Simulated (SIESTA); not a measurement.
**TiNb under changes of volume**

One of the cells (17.673 Å³/atom); the others are scaled copies at fixed shape and fractional positions:

```
CELL_PARAMETERS angstrom
1.64100 -2.31805 0.00000
1.64100 2.31805 0.00000
0.00000 0.00000 4.64595
ATOMIC_POSITIONS crystal
Nb 0.00000 0.00000 0.00000
Ti 0.50000 0.50000 0.50000
```

The cell comes from a database or a generator and needn't be the stable form of this composition.

* Program: SIESTA 5.4.2
* Functional: LDA
* Potentials or basis: PseudoDojo 0.4 standard (LDA files)
* Basis: DZP (energy shift 0.003 Ry; two zetas on semicore shells)
* Grid cutoff: 800 Ry
* Energy shift: 0.003 Ry
* k mesh: 10 × 10 × 6
* Occupations: fermi-dirac, width 0.05 eV
* Spin: no spin polarisation

```tsv
volume (Å³/atom)	energy over the lowest point (meV/atom)	pressure (GPa)
16.612	0.00	-0.5
16.966	4.97	-3.7
17.319	16.52	-6.5
17.673	?	?
18.026	56.94	-11.4
18.380	84.71	-13.5
18.733	116.94	-15.5
```

Q: What does the run at 17.673 Å³/atom give?

A: Energy over the lowest point 34.04 meV/atom; pressure -9.1 GPa.

Worked out: A Birch-Murnaghan fit of order 3 (a polynomial in V^(-2/3)) to the other rows has its minimum at 16.54 Å³/atom, just outside them, with B0 = V·E''(V) = 157 GPa and B' = 3.6 at fixed shape and positions, which overstates the stiffness. It gives 34.05 meV/atom at 17.673 Å³/atom, against the run's 34.04, and -dE/dV = -9.2 GPa, against -9.1.

Energies are extrapolated to zero smearing.

Caveats: the basis of atomic orbitals isn't converged, which shifts pressures, moduli and gaps.

Time and hardware: 7 timed runs behind this (LDA single point; inputs of 2 atoms) took 80 to 98 s of wall time each (median 91 s), on one thread of Arm Neoverse V2. Launch command of the longest: `siesta < TiNb.fdf > TiNb.out 2>&1`. The hosts were shared with other jobs, which can slow a run.
